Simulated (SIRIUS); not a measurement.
TiPd in SIRIUS: convergence with gk cutoff

TiPd:

```
Pd Ti
1.0
     3.18000    0.00000    0.00000
     0.00000    3.18000    0.00000
     0.00000    0.00000    3.18000
Pd Ti
1 1
Direct
  0.00000 0.00000 0.00000
  0.50000 0.50000 0.50000
```

```yaml
Program: SIRIUS 7.12.0
Task: convergence study
Functional: PBEsol
Potentials_or_basis: all-electron FP-LAPW
Cutoff: 56 eV
Basis: apw+lo standard
k_mesh: 8 × 8 × 8
Occupations: fermi-dirac, width 0.05 eV
Spin: no spin polarisation
```

These are the settings of the first run; the series varies gk cutoff, with any setting tied to it.

Hardware: 1 thread of Arm Neoverse V2 (shared host).

| gk cutoff | energy less the tightest run, at zero smearing (meV/atom) | SCF cycles | CPU time (s) | peak memory (GiB) |
| --- | --- | --- | --- | --- |
| 2.02 1/bohr | 2520.68 | 10 | 46 | 0.35 |
| 2.38 1/bohr | 933.32 | 10 | 45 | 0.36 |
| 2.75 1/bohr | 265.30 | 11 | 51 | 0.37 |
| 3.12 1/bohr | 65.24 | 10 | 52 | 0.38 |
| 3.48 1/bohr | 16.08 | 11 | 61 | 0.4 |
| 3.85 1/bohr | 3.07 | 11 | 76 | 0.45 |
| 4.22 1/bohr | 0.00 | 11 | 100 | 0.55 |

Not settled before the last step: the energy (to 1 meV/atom). The tightest run that finished is the yardstick and may itself not be fully converged.
